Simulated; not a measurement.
Runs of the program on HfN. Symmetry: Fm-3m, No. 225, cubic system. Conventional cell: a = 4.512 Å, b = 4.512 Å, c = 4.512 Å, α = 90.00°, β = 90.00°, γ = 90.00°. Hf (site symmetry m-3m) is surrounded by 6 N at 2.26 Å. Around N (site symmetry m-3m) lie 6 Hf at 2.26 Å.

| task | level | cell | cutoff (eV) | basis error allowed | gap on the mesh (eV) | pressure (GPa) |
| --- | --- | --- | --- | --- | --- | --- |
| band structure | PBEsol | as given | 343 | 0.001 eV/atom | - | -1.9 |
| band structure | r2SCAN | as given | 344 | 0.001 eV/atom | - | (a) |
| single point | PBEsol | atoms moved at random, drawn with an rms of 0.05 Å | 383 | 0.001 eV/atom | none | 0.0 |
| band structure | LDA | as given | 343 | 0.001 eV/atom | - | -8.2 |
| single point | PBEsol | as given | 343 | 0.001 eV/atom | none | -1.9 |
| band structure | PBE | as given | 344 | 0.001 eV/atom | - | 6.7 |

Alike in all rows: potentials or basis all-electron LAPW, scalar-relativistic; no spin polarisation; k mesh 10 × 10 × 10; smearing fermi-dirac 0.05 eV.

Q: Fill in the values left out.

A: (a) 2.6.

Caveats: spin-orbit coupling is left out, which moves the levels of the heavy elements (some runs).

A k mesh can miss the band edges, and the runs leave out spin-orbit coupling on Hf.

A gap of «none» marks a metal or a gap under the smearing width.

The runs don't all hold the same shells in valence.

Wall-clock times with 2 atoms in the input: LDA band structure, 11 s; PBE band structure, 12 s; PBEsol band structure, 15 s; r2SCAN band structure, 15 s; PBEsol single point (2 runs), 11 s to 3.9 min each. They ran on one thread of various AMD EPYC, Arm Neoverse and Intel Xeon processors. Each time covers all that its run computed. The hosts were shared, so the times are rough. The program was a development build.
